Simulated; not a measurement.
All cells below were computed with PBE (plane-wave PAW, no spin polarisation, atoms fixed as given).

**Question.** Rank them by the largest positive Bader charge, smallest first.
A.
Ta3Sb (420 eV, 6×6×6 mesh on the cell that ran, as a rule the primitive one, fermi-dirac 0.1 eV)
Space group Pm-3n (No. 223). a = 5.417 Å, b = 5.417 Å, c = 5.417 Å, α = 90.00°, β = 90.00°, γ = 90.00°
```tsv
atom	site	symmetry	x	y	z
Sb	2a	m-3.	0.0000	0.0000	0.0000
Ta	6c	-4m.2	0.2500	0.0000	0.5000
```
B.
ZnCu (420 eV, 11×11×11 mesh on the cell that ran, as a rule the primitive one, fermi-dirac 0.1 eV)
```
Zn Cu
1.0
     2.91076    0.00000    0.00000
     0.00000    2.91076    0.00000
     0.00000    0.00000    2.91076
Zn Cu
1 1
Direct
  0.50000 0.50000 0.50000
  0.00000 0.00000 0.00000
```
C.
PaO (420 eV, 12×12×12 mesh on the cell that ran, as a rule the primitive one, fermi-dirac 0.1 eV)
```
O Pa
1.0
     0.00000    2.47504    2.47504
     2.47504    0.00000    2.47504
     2.47504    2.47504    0.00000
O Pa
1 1
Direct
  0.50000 0.50000 0.50000
  0.00000 0.00000 0.00000
```

**Answer.** B (+0.17 e), A (+0.31 e), C (+1.40 e).

Origins: PaO, a database entry at a rescaled volume; ZnCu, a known structure type with other elements, at an estimated volume; Ta3Sb, a known structure type with other elements, at an estimated volume. Caveats for one or more cells: many states at the Fermi level without spin polarisation, so a magnetic state may lie lower.

Timing: 3 timed runs behind this (inputs of 2 to 8 atoms) needed 12 s to 1.8 min of wall time each, on one thread (processor not recorded). The program was a development build.
